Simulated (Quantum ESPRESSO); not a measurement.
A run of Quantum ESPRESSO 7.5:

Contents of pw.in:

```
&CONTROL
  calculation = 'scf'
  prefix = 'pwscf'
  outdir = './tmp'
  pseudo_dir = './pseudo'
  tprnfor = .true.
  disk_io = 'nowf'
/
&SYSTEM
  ibrav = 0
  nat = 2
  ntyp = 2
  ecutwfc = 70
  nbnd = 14
  input_dft = 'pbe0'
  occupations = 'smearing'
  smearing = 'fd'
  degauss = 0.00367493
  nqx1 = 4
  nqx2 = 4
  nqx3 = 4
  ecutfock = 140
  exx_fraction = 0.25
/
&ELECTRONS
  conv_thr = 1d-07
  electron_maxstep = 120
  mixing_beta = 0.5
  adaptive_thr = .true.
/
ATOMIC_SPECIES
Sc    44.9559 Sc_ONCV_PBE-1.2.upf
S     32.0600 S_ONCV_PBE-1.2.upf
CELL_PARAMETERS angstrom
   0.0000000000    2.5830000000    2.5830000000
   2.5830000000    0.0000000000    2.5830000000
   2.5830000000    2.5830000000    0.0000000000
ATOMIC_POSITIONS crystal
Sc     0.5000000000    0.5000000000    0.5000000000
S      0.0000000000    0.0000000000    0.0000000000
K_POINTS automatic
4 4 4 0 0 0
```

Potentials or basis: SG15 PBE 1.2.

Launch:

```sh
$ OMP_NUM_THREADS=1 mpirun -n 2 pw.x -nk 2 -in pw.in > pw.out
```

Hardware: 2 MPI ranks on Arm Neoverse N1, with other jobs on the host.

Question: Estimate the wall time of this run.

Answer: Wall time 3.3 min on 2 MPI ranks on Arm Neoverse N1, on a shared host, peak memory 0.56 GiB a rank. Counts: scf iterations 13, k pools 2, bands 14, k points 8, g dense 18421.
